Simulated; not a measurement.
# CaSi2: structure types compared, part 2 of 3

2 trial structures of CaSi2 are relaxed, then compared.

DFT PBE, scalar-relativistic, plane waves, PAW. Earlier steps stand in the parts before.

### Step 4. Full relaxation (candidate A)

input.yaml

```yaml
crystal:
  lattice:
    - [3.9041274349, 0.0, 0.0]
    - [-1.9520637175, 3.3810735382, 0.0]
    - [0.0, 0.0, 4.8995222665]
  atoms:
    - { symbol: Ca, position: [0.0, 0.0, 0.0] }
    - { symbol: Si, position: [0.3333333333, 0.6666666667, 0.4153767301] }
    - { symbol: Si, position: [0.6666666667, 0.3333333333, 0.5846232699] }
basis:
  ecutwfc: 420
kpoints:
  mp_grid: { grid: [12, 12, 10] }
hamiltonian:
  xc: pbe
scf:
  occupations: { method: gaussian, width: 0.1 }
output:
  forces: true
  stress: true
  eigenvalues: true
relax:
  adjacent_minimum: "off"
  f_tol: 0.01
  max_steps: 80
  cell: { stress_tol: 0.05 }
```

On the command line:

```console
dft run input.yaml --threads 1 --pin off --max-ram 2560MiB --backend cpu --events-out ev --progress --plain --runs-dir out
```

Standard output:

```text
Warning: RAYON_NUM_THREADS=1 ignored (pool sized by the plan → 1); use --threads N
Engine: dft, x86_64-unknown-linux-gnu
Pseudopotentials: kind: paw
Pseudopotential: Ca, paw, valence charge 10, recommended cutoff 420 eV (normal), Ca.paw
Pseudopotential: Si, paw, valence charge 4, recommended cutoff 420 eV (normal), Si.paw
Functional definition: PBE
  parameter kappa = 0.804
  parameter beta = 0.06672455060314922
  exchange = pbe_x(kappa = kappa, mu = beta*pi^2/3)
  correlation = pbe_c(beta = beta)
Crystal: 3 atoms, lattice volume = 64.674 Å³
Basis set: ecut = 420 eV, 1277 PW (Γ), exchange–correlation on 54×54×72 points (8 copies of the dense FFT grid, shifted against one another)
Bands: 13, of which v1, the nominal top of the filled ones, is band 9 counted from 1 (8 counted from 0)
Symmetry: 12 space group operations
Space group: P-3m1 (ITA 164), of the structure as read, at distance tolerance 4.0e-5 Å
k-points: 162 of 1440
Non-local potential: Ca, projectors of the file, l = 0: 3, l = 1: 2, l = 2: 2
Non-local potential: Si, projectors of the file, l = 0: 2, l = 1: 2, l = 2: 2
PAW form: soft (Blöchl's): semilocal exchange-correlation on the pseudo side does not see the compensation charge
PAW one-centre angular grid: Ca, 110 points (default); XC on 64 Gauss nodes
PAW one-centre angular grid: Si, 110 points (default); XC on 64 Gauss nodes
Initial density: superposition of atomic densities (neutral atoms: chi_scale 0, normalization atom), corrected by the library's trained network
Initial wavefunctions: pseudopotential atomic-orbital guess
Functional: x = pbe(κ = 0.804, μ = 0.2195149727645171), c = pbe(β = 0.06672455060314922)
SCF iter   1: F=—  HF=-3089.580285 eV  |F-HF|=—  |Δ(HF+E_count)|=         —  Δρ=4.42e-3  dr2=1.51e-2  ethr=1.77e-3  ⟨swp⟩=7.1  Hψ=15178  notcnv=0
preconditioner: auto → none  [metal: Δε(μ)=0.017 eV  Ē_g=6.893 eV  σ=0.100 eV  W_gap=0.09  n_scr=8 (ndim 8)  ℏωp=14.6 eV  f_vac=0.000  D(μ)=0.56/eV (n_scr^D=0)  sad-step TF]
SCF iter   2: F=—  HF=-3089.578262 eV  |F-HF|=—  |Δ(HF+E_count)|=   2.02e-3  Δρ=2.69e-3  dr2=6.12e-3  ethr=8.41e-5  ⟨swp⟩=1.1  Hψ=3428  notcnv=0
SCF iter   3: F=—  HF=-3089.577078 eV  |F-HF|=—  |Δ(HF+E_count)|=   1.18e-3  Δρ=4.54e-4  dr2=4.68e-4  ethr=3.40e-5  ⟨swp⟩=2.0  Hψ=2753  notcnv=0
SCF iter   4: F=—  HF=-3089.576929 eV  |F-HF|=—  |Δ(HF+E_count)|=   1.49e-4  Δρ=1.39e-4  dr2=2.22e-5  ethr=2.60e-6  ⟨swp⟩=2.0  Hψ=2647  notcnv=0
SCF iter   5: F=—  HF=-3089.576927 eV  |F-HF|=—  |Δ(HF+E_count)|=   2.19e-6  Δρ=3.09e-5  dr2=1.51e-6  ethr=1.23e-7  ⟨swp⟩=2.3  Hψ=3025  notcnv=0
SCF iter   6: F=—  HF=-3089.576927 eV  |F-HF|=—  |Δ(HF+E_count)|=   3.54e-7  Δρ=1.04e-5  dr2=1.97e-7  ethr=8.40e-9  ⟨swp⟩=2.1  Hψ=2553  notcnv=0
SCF iter   7: F=-3089.576927 eV  HF=-3089.576927 eV  |F-HF|=1.91e-9  |Δ(HF+E_count)|=   5.70e-8  Δρ=1.50e-6  dr2=2.80e-9  ethr=5.56e-10  ⟨swp⟩=5.0  Hψ=9405  notcnv=0
SCF 1 converged in 7 iterations: F = -3089.576927 eV  dr2 = 2.80e-9
relax step   1: F+E_penalty+E_count = -3089.57692651 eV  Δ(F+E_penalty+E_count) = +0.000e0 eV  max|allowed force component| = 7.378e-2 eV/Å  Δτ_max = 0.0000 Å  P = -0.096 GPa  Ω = 64.674 Å³  (7 SCF iters, dr2 threshold 1.00e-7 eV, accepted)
Crystal: 3 atoms, lattice volume = 64.462 Å³
Initial density: handed on by an earlier stage of this run
Initial wavefunctions: those handed on with the density
iter 1 solved again at ethr=5.65e-7 eV; its pass at ethr=3.10e-3 eV (dr2=1.02e-4 eV) is discarded
SCF iter   1: F=—  HF=-3089.577938 eV  |F-HF|=—  |Δ(HF+E_count)|=         —  Δρ=4.31e-4  dr2=1.04e-4  ethr=5.65e-7  ⟨swp⟩=3.1  Hψ=16818  notcnv=0
preconditioner: auto → none  [metal: Δε(μ)=0.006 eV  Ē_g=6.913 eV  σ=0.100 eV  W_gap=0.03  n_scr=8 (ndim 8)  ℏωp=14.6 eV  f_vac=0.000  D(μ)=0.54/eV (n_scr^D=0)]
SCF iter   2: F=—  HF=-3089.577939 eV  |F-HF|=—  |Δ(HF+E_count)|=   1.57e-6  Δρ=2.04e-4  dr2=2.09e-5  ethr=5.65e-7  ⟨swp⟩=1.0  Hψ=2134  notcnv=0
SCF iter   3: F=—  HF=-3089.577943 eV  |F-HF|=—  |Δ(HF+E_count)|=   3.85e-6  Δρ=4.58e-5  dr2=3.70e-6  ethr=1.16e-7  ⟨swp⟩=2.2  Hψ=2729  notcnv=0
SCF iter   4: F=-3089.577942 eV  HF=-3089.577942 eV  |F-HF|=1.49e-8  |Δ(HF+E_count)|=   1.06e-6  Δρ=1.10e-5  dr2=6.53e-8  ethr=1.67e-9  ⟨swp⟩=3.9  Hψ=10732  notcnv=0
SCF 2 converged in 4 iterations: F = -3089.577942 eV  dr2 = 6.53e-8
relax step   2: F+E_penalty+E_count = -3089.57794204 eV  Δ(F+E_penalty+E_count) = -1.016e-3 eV  max|allowed force component| = 3.091e-3 eV/Å  Δτ_max = 0.0089 Å  P = +0.214 GPa  Ω = 64.462 Å³  energy of the carried Pulay correction = +2.073e-5 eV  (4 SCF iters, dr2 threshold 3.00e-7 eV, accepted)
Crystal: 3 atoms, lattice volume = 64.606 Å³
iter 1 solved again at ethr=6.79e-8 eV; its pass at ethr=3.10e-3 eV (dr2=1.22e-5 eV) is discarded
SCF iter   1: F=—  HF=-3089.578072 eV  |F-HF|=—  |Δ(HF+E_count)|=         —  Δρ=7.93e-5  dr2=1.12e-5  ethr=6.79e-8  ⟨swp⟩=2.0  Hψ=15521  notcnv=0
preconditioner: auto → none  [metal: Δε(μ)=0.007 eV  Ē_g=6.904 eV  σ=0.100 eV  W_gap=0.04  n_scr=8 (ndim 8)  ℏωp=14.6 eV  f_vac=0.000  D(μ)=0.53/eV (n_scr^D=0)]
SCF iter   2: F=—  HF=-3089.578072 eV  |F-HF|=—  |Δ(HF+E_count)|=   3.92e-7  Δρ=4.46e-5  dr2=1.76e-6  ethr=6.21e-8  ⟨swp⟩=2.8  Hψ=3286  notcnv=0
SCF iter   3: F=—  HF=-3089.578072 eV  |F-HF|=—  |Δ(HF+E_count)|=   4.45e-7  Δρ=2.06e-5  dr2=1.85e-7  ethr=9.78e-9  ⟨swp⟩=2.0  Hψ=2729  notcnv=0
SCF iter   4: F=-3089.578072 eV  HF=-3089.578072 eV  |F-HF|=7.67e-10  |Δ(HF+E_count)|=   1.19e-8  Δρ=2.41e-6  dr2=2.02e-9  ethr=7.59e-10  ⟨swp⟩=4.1  Hψ=6822  notcnv=0
SCF 3 converged in 4 iterations: F = -3089.578072 eV  dr2 = 2.02e-9
relax step   3: F+E_penalty+E_count = -3089.57807151 eV  Δ(F+E_penalty+E_count) = -1.295e-4 eV  max|allowed force component| = 1.973e-3 eV/Å  Δτ_max = 0.0001 Å  P = +0.085 GPa  Ω = 64.606 Å³  energy of the carried Pulay correction = +6.652e-6 eV  (4 SCF iters, dr2 threshold 1.37e-7 eV, accepted)
Crystal: 3 atoms, lattice volume = 64.724 Å³
iter 1 solved again at ethr=9.71e-8 eV; its pass at ethr=3.10e-3 eV (dr2=1.75e-5 eV) is discarded
SCF iter   1: F=—  HF=-3089.578105 eV  |F-HF|=—  |Δ(HF+E_count)|=         —  Δρ=9.37e-5  dr2=1.59e-5  ethr=9.71e-8  ⟨swp⟩=2.0  Hψ=15588  notcnv=0
preconditioner: auto → none  [metal: Δε(μ)=0.011 eV  Ē_g=6.897 eV  σ=0.100 eV  W_gap=0.06  n_scr=8 (ndim 8)  ℏωp=14.6 eV  f_vac=0.000  D(μ)=0.53/eV (n_scr^D=0)]
SCF iter   2: F=—  HF=-3089.578104 eV  |F-HF|=—  |Δ(HF+E_count)|=   1.05e-6  Δρ=4.94e-5  dr2=2.42e-6  ethr=8.84e-8  ⟨swp⟩=2.5  Hψ=3159  notcnv=0
SCF iter   3: F=—  HF=-3089.578103 eV  |F-HF|=—  |Δ(HF+E_count)|=   6.23e-7  Δρ=2.27e-5  dr2=2.04e-7  ethr=1.35e-8  ⟨swp⟩=2.0  Hψ=2827  notcnv=0
SCF iter   4: F=-3089.578103 eV  HF=-3089.578103 eV  |F-HF|=1.05e-9  |Δ(HF+E_count)|=   2.19e-8  Δρ=2.77e-6  dr2=2.40e-9  ethr=1.89e-10  ⟨swp⟩=4.4  Hψ=8175  notcnv=0
SCF 4 converged in 4 iterations: F = -3089.578103 eV  dr2 = 2.40e-9
relax step   4: F+E_penalty+E_count = -3089.57810302 eV  Δ(F+E_penalty+E_count) = -3.151e-5 eV  max|allowed force component| = 8.495e-4 eV/Å  Δτ_max = 0.0004 Å  P = -0.002 GPa  Ω = 64.724 Å³  energy of the carried Pulay correction = -4.826e-6 eV  (4 SCF iters, dr2 threshold 3.41e-8 eV, accepted)
Initial wavefunctions: pseudopotential atomic-orbital guess (no wavefunctions were taken with the density)
iter 1 solved again at ethr=1.73e-7 eV; its pass at ethr=3.10e-3 eV (dr2=3.11e-5 eV) is discarded
SCF iter   1: F=—  HF=-3089.578108 eV  |F-HF|=—  |Δ(HF+E_count)|=         —  Δρ=6.51e-6  dr2=5.04e-9  ethr=1.73e-7  ⟨swp⟩=3.1  Hψ=21083  notcnv=0
eigensolver tolerance schedule: the retry pair's looser diagonalisation over-reported the residual by 6161.47 of it (diagonalisation noise at 0.52 of the residual, at the tolerance the schedule requests for it); recorded, not acted on — ethr = c·dr2/N_el stays at c = 1.0e-1
preconditioner: auto → none  [metal: Δε(μ)=0.012 eV  Ē_g=6.895 eV  σ=0.100 eV  W_gap=0.07  n_scr=8 (ndim 8)  ℏωp=14.6 eV  f_vac=0.000  D(μ)=0.53/eV (n_scr^D=0)]
SCF iter   2: F=—  HF=-3089.578110 eV  |F-HF|=—  |Δ(HF+E_count)|=   2.04e-6  Δρ=3.21e-6  dr2=8.83e-10  ethr=2.80e-11  ⟨swp⟩=3.3  Hψ=4466  notcnv=0
SCF iter   3: F=—  HF=-3089.578110 eV  |F-HF|=—  |Δ(HF+E_count)|=   2.15e-8  Δρ=8.00e-7  dr2=6.22e-11  ethr=4.90e-12  ⟨swp⟩=2.0  Hψ=2921  notcnv=0
SCF iter   4: F=-3089.578110 eV  HF=-3089.578110 eV  |F-HF|=3.18e-12  |Δ(HF+E_count)|=   1.36e-9  Δρ=9.85e-8  dr2=3.90e-12  ethr=1.00e-12  ⟨swp⟩=6.3  Hψ=10179  notcnv=0
SCF 5 converged in 4 iterations: F = -3089.578110 eV  dr2 = 3.90e-12
relax step   5: F+E_penalty+E_count = -3089.57810975 eV  Δ(F+E_penalty+E_count) = -6.732e-6 eV  max|allowed force component| = 8.388e-4 eV/Å  Δτ_max = 0.0000 Å  P = -0.002 GPa  Ω = 64.724 Å³  stress off target by 6.66e-3 GPa  SCF on the basis re-selected at this cell (its energy is not comparable with the rows above)  (4 SCF iters)
basis re-selected at this cell: Δ(F+E_penalty+E_count) = -6.732e-6 eV, ΔP = +0.000 GPa vs the last step (what re-selecting the basis moved, of the pressure what is left beyond the Pulay correction that the steps carried, after the strain that the cell walked since its last selection, with what the two solves' SCF thresholds leave and, on support functions, any second-order correction that the steps lacked; it is no measure of the basis error at this ecutwfc). This SCF's stress stands 6.66e-3 GPa from its target on what of the cell is left free (relax.cell.stress_tol is 5.00e-2 GPa) and its largest allowed force component is 8.39e-4 eV/Å (relax.f_tol is 1.00e-2 eV/Å): within both
SCF converged after 4 iterations
Free energy (F): -3089.578110 eV
Harris-Foulkes:  -3089.578110 eV  (|F-HF|=3.18e-12)
Internal energy: -3089.575461 eV  (E = F + TS)
E sigma→0 (E₀):  -3089.576786 eV
Entropy (-TS):   -0.002648 eV (-0.883 meV/atom)
Fermi energy:    8.036237 eV
--- Per-component energies (eV) ---
  E_band       = -121.183576
  E_kinetic    = 358.844126
  E_local      = -806.476821  (includes V_loc(G=0)·N_el)
  E_nonlocal   = 115.349425
  E_hartree    = 272.880087
  E_xc         = -248.160190
  E_vxc        = -265.432072  (∫ρ·V_xc dr)
  E_paw        = -1883.645591  (= ΣΔE_a)
  E_vpaw       = -69.228383  (= ΣTr[D̂ρ^β])
  E_aug_tail   = 0.000007  (compensation charges beyond the density's cutoff)
  E_ewald      = -898.366505
  E_smearing   = -0.002648  (= −TS)
  E_closure    = 0.000000  (closes the sum)
  Σ components = -3089.578110   (vs F -3089.578110, Δ=0.00e0)
--- Forces (eV/Å), atoms counted from 1 ---
  atom   1  Ca     0.00000000     0.00000000     0.00000000
  atom   2  Si     0.00000000     0.00000000     0.00083880
  atom   3  Si    -0.00000000    -0.00000000    -0.00083880
  max |Σ_I F_I| component: 9.25e-18 eV/Å
--- Stress (GPa, compression-positive) ---
       -0.006657       0.000000      -0.000000
        0.000000      -0.006657       0.000000
       -0.000000       0.000000       0.006469
  P = ⅓ Tr σ = -0.0023 GPa (-0.023 kbar)
--- Band table (eV; the first three rows and the last of 162) ---
  k-point 0: bands = ["-33.2866", "-14.4019", "-14.2383", "-14.2383", "-3.5989", "3.8565", "5.9659", "6.4110", "6.4110", "9.1640", "10.0571", "10.0571", "11.2071"]
  k-point 1: bands = ["-33.2866", "-14.4036", "-14.2382", "-14.2382", "-3.5703", "3.5501", "6.3515", "6.4356", "6.4356", "9.1848", "9.8397", "9.8397", "11.2814"]
  k-point 2: bands = ["-33.2865", "-14.4079", "-14.2381", "-14.2381", "-3.4930", "2.9790", "6.5037", "6.5037", "7.1607", "9.2419", "9.4703", "9.4703", "11.0086"]
  k-point 161: bands = ["-33.2745", "-14.3843", "-14.3269", "-14.3269", "-0.2446", "-0.2446", "3.1650", "5.4142", "5.4142", "8.6845", "11.0063", "11.0063", "12.1730"]
--- Relaxed structure (4 steps of the walk, 4 accepted, 1 SCFs on fresh bases) ---
  F+E_penalty+E_count = -3089.57810975 eV   max|allowed force component| = 8.388e-4 eV/Å   (the final SCF, on the basis selected at the relaxed cell)
  cell:  # Å, volume = 64.7238 Å³
    - [3.8938535824302813, 2.879156894212239e-11, 2.6224973651490638e-33]
    - [-1.946926791240075, 3.3721761209872714, -3.79869795929087e-33]
    - [3.2911282863607214e-33, -3.604569075537933e-33, 4.929176657699434]
  atoms:
    - { symbol: Ca, position: [1.6613941127594238e-35, 3.322788225476292e-35, 0.0] }
    - { symbol: Si, position: [0.3333333333333333, 0.6666666666666665, 0.41346788265388507] }
    - { symbol: Si, position: [0.6666666666666667, 0.33333333333333326, 0.586532117346115] }
```

It took 19 s on 1 thread of Intel Xeon 6975P-C (Granite Rapids), shared host; peak memory 0.49 GiB.

Relaxation path:

```csv
step,E - E(step 1) (eV/cell),largest force component (eV/Å),pressure (GPa),volume (Å³)
1,0.0000,0.0738,-0.10,64.67
2,-0.0010,0.0031,0.21,64.46
3,-0.0011,0.0020,0.09,64.61
4,-0.0012,0.0008,0.00,64.72
5,-0.0012,0.0008,0.00,64.72
```

Step 1 is the start. Step 5 repeats the geometry before it on a plane-wave basis chosen anew for that cell, so its energy need not be comparable with the rows above.

|  | before | after | change |
| --- | --- | --- | --- |
| a (Å) | 3.904 | 3.894 | -0.3 % |
| b (Å) | 3.904 | 3.894 | -0.3 % |
| c (Å) | 4.900 | 4.929 | +0.6 % |
| volume (Å³/atom) | 21.56 | 21.57 | +0.1 % |
| shortest distance (Å) | 2.402 | 2.405 | +0.1 % |
| space group (0.01 Å) | P-3m1 | P-3m1 | same |

The run keeps the 12 symmetry operations of the start, so it could not have lowered the symmetry.

### Step 5. The same system, input altered

input.yaml

```yaml
crystal:
  lattice:
    - [3.8938535824, 0.0, 0.0]
    - [-1.9469267912, 3.372176121, 0.0]
    - [0.0, 0.0, 4.9291766577]
  atoms:
    - { symbol: Ca, position: [0.0, 0.0, 0.0] }
    - { symbol: Si, position: [0.3333333333, 0.6666666667, 0.4134678827] }
    - { symbol: Si, position: [0.6666666667, 0.3333333333, 0.5865321173] }
basis:
  ecutwfc: 420
kpoints:
  mp_grid: { grid: [12, 12, 10] }
hamiltonian:
  xc: pbe
scf:
  occupations: { method: gaussian, width: 0.1 }
  max_iter: 60
output:
  forces: true
  eigenvalues: true
  stress: true
ecutwfc: 400
```

On the command line:

```console
dft run input.yaml --threads 1 --pin off --max-ram 2560MiB --backend cpu --events-out ev --progress --plain --runs-dir out
```

Standard output:

```text
Error: YAML parse error: error: line 23 column 1: unknown field `ecutwfc`, expected one of crystal, accuracy, basis, kpoints, hamiltonian, magnetization, projection, total_charge, correlation, batch, efield, external_charges, scf, relax, neb, saddle, md, ramp, phonons, dielectric, real_time, elastic, magnetic_configurations, gw, evaluate, workflow, output, checkpoint, execution
  --> <input>:23:1
   |
21 |   eigenvalues: true
22 |   stress: true
23 | ecutwfc: 400
   | ^ unknown field `ecutwfc`, expected one of crystal, accuracy, basis, kpoints, hamiltonian, magnetization, projection, total_charge, correlation, batch, efield, external_charges, scf, relax, neb, saddle, md, ramp, phonons, dielectric, real_time, elastic, magnetic_configurations, gw, evaluate, workflow, output, checkpoint, execution
```

It took 0.02 s on 1 thread of Intel Xeon 6975P-C (Granite Rapids), shared host; peak memory 0.028 GiB.

### Step 6. Why it ended so

Nothing was computed: the input was turned down at the start. Its message: «line 23 column 1: unknown field `ecutwfc`, expected one of crystal, accuracy, basis, kpoints, hamiltonian, magnetization, ...»

The suspect setting: ecutwfc is 400. A setting was typed under another program's name, or in the wrong section.

Remedy: delete ecutwfc.

### Step 7. Candidate B: structure listed in a database for this formula (R-3m, No. 166)

It takes space group R-3m (No. 166, trigonal). Conventional cell: a = 3.870 Å, b = 3.870 Å, c = 30.348 Å, α = 90.00°, β = 90.00°, γ = 120.00°. Ca (site symmetry 3m) has 7 Si at 3.02 to 3.11 Å as nearest neighbours. Si (site symmetry 3m) is surrounded by 3 Si at 2.37 Å and 3 Ca at 3.02 Å. Si (site symmetry 3m) has 3 Si at 2.43 Å and 4 Ca at 3.11 Å as nearest neighbours.

```
Ca Si
1.0
     1.93480    1.11706   10.11593
    -1.93480    1.11706   10.11593
     0.00000   -2.23412   10.11593
Ca Si
2 4
Direct
  0.92008 0.92008 0.92008
  0.07992 0.07992 0.07992
  0.65347 0.65347 0.65347
  0.34653 0.34653 0.34653
  0.18232 0.18232 0.18232
  0.81768 0.81768 0.81768
```

### Step 8. Probe: one point at the start (candidate B)

input.yaml

```yaml
crystal:
  lattice:
    - [1.9348043877, 1.1170598341, 10.1159250539]
    - [-1.9348043877, 1.1170598341, 10.1159250539]
    - [0.0, -2.2341196682, 10.1159250539]
  atoms:
    - { symbol: Ca, position: [0.92008074, 0.92008074, 0.92008074] }
    - { symbol: Ca, position: [0.07991926, 0.07991926, 0.07991926] }
    - { symbol: Si, position: [0.65346771, 0.65346771, 0.65346771] }
    - { symbol: Si, position: [0.34653229, 0.34653229, 0.34653229] }
    - { symbol: Si, position: [0.18231615, 0.18231615, 0.18231615] }
    - { symbol: Si, position: [0.81768385, 0.81768385, 0.81768385] }
basis:
  ecutwfc: 420
kpoints:
  mp_grid: { grid: [6, 6, 6] }
hamiltonian:
  xc: pbe
scf:
  occupations: { method: gaussian, width: 0.1 }
  lower_state_search: "off"
output:
  forces: true
  stress: true
  eigenvalues: true
```

On the command line:

```console
dft run input.yaml --threads 1 --pin off --max-ram 2560MiB --backend cpu --events-out ev --progress --plain --runs-dir out
```

Standard output, shortened:

```text
[...]
SCF converged after 6 iterations
Free energy (F): -6179.257101 eV
[...]
E sigma→0 (E₀):  -6179.254533 eV
Entropy (-TS):   -0.005135 eV (-0.856 meV/atom)
Fermi energy:    7.706802 eV
[...]
--- Forces (eV/Å), atoms counted from 1 ---
  atom   1  Ca    -0.00000000    -0.00000000     0.01610772
  atom   2  Ca     0.00000000     0.00000000    -0.01610772
  atom   3  Si     0.00000000     0.00000000    -0.00307030
  atom   4  Si    -0.00000000    -0.00000000     0.00307030
  atom   5  Si     0.00000000     0.00000000     0.06465220
  atom   6  Si    -0.00000000    -0.00000000    -0.06465220
[...]
--- Stress (GPa, compression-positive) ---
        0.580813       0.000000      -0.000000
        0.000000       0.580813      -0.000000
       -0.000000      -0.000000      -0.149550
  P = ⅓ Tr σ = 0.3374 GPa (3.374 kbar)
--- Band table (eV; the first three rows and the last of 32) ---
[... band rows left out ...]
[...]
```

Run time: 3.2 s. Hardware: 1 thread of Intel Xeon 6975P-C (Granite Rapids), shared host; peak memory 0.44 GiB.

From the probe: pressure 0.3 GPa, largest force 0.06 eV/Å, gap on this mesh none (metal). The gap decides the next run's mesh: 12×12×12 points.

[end of part 2 of 3]
